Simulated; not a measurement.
Runs of the program on CaAs2Pd2. It takes space group I4/mmm (No. 139, tetragonal). Conventional cell: a = 4.310 Å, b = 4.310 Å, c = 10.227 Å, α = 90.00°, β = 90.00°, γ = 90.00°. Pd (site symmetry -4m2) has 4 As at 2.53 Å as nearest neighbours. Around As (site symmetry 4mm) lie 1 As at 2.46 Å and 4 Pd at 2.53 Å. Around Ca (site symmetry 4/mmm) lie 8 As at 3.29 Å and 8 Pd at 3.34 Å. The cell is a database's computed one.

```tsv
task	level	spin	cell	k mesh	cutoff (eV)	smearing	points for each segment of the path	gap on the mesh (eV)	pressure (GPa)	relaxed volume (Å³/atom)	largest force (eV/Å)
relaxation of cell and atoms	PBE+D4	off	relaxed	9 × 9 × 9	420	fermi-dirac 0.05 eV	-	-	0.0	18.78	0.01
single point	PBE	off	as given	9 × 9 × 9	420	gaussian 0.013 eV	-	none	2.1	-	0.04
relaxation of cell and atoms	BLYP	off	relaxed	9 × 9 × 9	420	fermi-dirac 0.05 eV	-	-	0.0	(b)	-
single point	PBE	off	as given	9 × 9 × 9	420	gaussian 0.014 eV	-	none	2.1	-	0.04
band structure	r2SCAN	off	as given	9 × 9 × 9	500	fermi-dirac 0.05 eV	14	none	-0.3	-	(a)
band structure	r2SCAN	SOC, no magnetisation	as given	7 × 7 × 7	500	fermi-dirac 0.05 eV	14	none	-0.3	-	0.05
single point	PBE	off	as given	9 × 9 × 9	420	gaussian 0.012 eV	-	none	2.1	-	0.04
relaxation of cell and atoms	PBE+D3(BJ)	off	relaxed	9 × 9 × 9	420	fermi-dirac 0.05 eV	-	none	0.0	18.55	-
```

Alike in all rows: potentials or basis built-in PAW.

Question: Fill in the values left out.

Answer: (a) 0.06; (b) 20.79.

Caveats: the plane-wave basis is chosen anew once the cell has moved, so the energies of steps on either side of that aren't comparable (some runs); the PAW data sets come from PBE, with cores solved anew for the run's functional, which leaves a small shift of forces and pressure (some runs); pairwise dispersion overbinds metals, which lowers pressure and volume (some runs).

A k mesh can miss the band edges, and rows without SOC leave out spin-orbit coupling on As, Pd.

A gap of «none» marks a metal or a gap under the smearing width.

Wall times with 5 atoms in the input: PBE single point (3 runs), 4 s each; PBE+D4 cell relaxation, 15 s; r2SCAN band structure, 16 s; PBE+D3(BJ) cell relaxation, 20 s; BLYP cell relaxation, 27 s; r2SCAN band structure with spin-orbit coupling, 2.4 min. They ran on 2 threads of Intel Xeon 6975P-C (Granite Rapids). Launch command: `dft run input.yaml --threads 2 --pin off --max-ram 5632MiB --backend cpu --events-out ev --progress --plain --runs-dir out`. This isn't a like-for-like benchmark. The hosts were shared, and the program was a development build.
